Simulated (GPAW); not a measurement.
Input of a GPAW 26.7.0 run:

The input run.py:

```python
from ase.calculators.mixing import SumCalculator
from ase.eos import EquationOfState
from ase.io import Trajectory, read
from ase.units import GPa
from dftd3.ase import DFTD3
from gpaw import GPAW, PW, setup_paths

setup_paths.insert(0, '.')

atoms = read('POSCAR')

traj = Trajectory('eos.traj', 'w')
volumes, energies = [], []
for x in [0.94, 0.96, 0.98, 1.0, 1.02, 1.04, 1.06]:
    a = atoms.copy()
    a.set_cell(atoms.cell * x**(1 / 3), scale_atoms=True)
    calc = GPAW(mode=PW(600),
                xc='BLYP',
                kpts={'size': (6, 6, 6), 'gamma': True},
                occupations={'name': 'fermi-dirac', 'width': 0.05},
                nbands=18,
                convergence={'density': 1e-05, 'energy': 1e-05},
                eigensolver='davidson',
                maxiter=150,
                txt=f'eos-{x:.2f}.txt')
    a.calc = SumCalculator([calc, DFTD3(method='blyp', damping='d3zero')])
    energies.append(a.get_potential_energy())
    volumes.append(a.get_volume())
    p = -a.get_stress()[:3].mean() / GPa
    calc.write(f'eos-{x:.2f}.gpw')
    traj.write(a)
    print(f'{x:.2f} {volumes[-1]:10.4f} A^3 {energies[-1]:14.6f} eV {p:9.3f} GPa', flush=True)

v0, e0, B = EquationOfState(volumes, energies, eos='birchmurnaghan').fit()
print(f'V0 = {v0:.4f} A^3, E0 = {e0:.6f} eV, B0 = {B / GPa:.2f} GPa')
```

The input POSCAR:

```
CdTe
1.0
    0.0000000000      3.2050000000      3.2050000000
    3.2050000000      0.0000000000      3.2050000000
    3.2050000000      3.2050000000      0.0000000000
Te Cd
1 1
Direct
    0.7500000000      0.7500000000      0.7500000000
    0.0000000000      0.0000000000      0.0000000000
```

Potentials or basis: PAW data sets generated in the run's folder for this functional, pw.

The run is started by

```sh
$ gpaw-setup -f BLYP Cd Te
$ OMP_NUM_THREADS=1 python run.py
```

Task: Estimate the equilibrium volume.

Result: 34.93 Å³/atom (rough: see the caveat).

Task: What does it give for the bulk modulus?

Result: 38 GPa (rough).

Energy against volume, from the lowest point:
| volume (Å³/atom) | energy (meV/atom) |
| --- | --- |
| 30.947 | 69.58 |
| 31.605 | 46.45 |
| 32.263 | 28.64 |
| 32.922 | 15.58 |
| 33.580 | 6.76 |
| 34.239 | 1.71 |
| 34.897 | 0.00 |

Caveat: the minimum lies near or beyond the end of the volumes run. The run has no spin-orbit coupling, so splittings on Te are missing.

Run time: the BLYP+D3 equation of state behind this (2 atoms in its input) needed 95 s (wall time) on one thread of Arm Neoverse V1. The host was shared, so the time is rough.
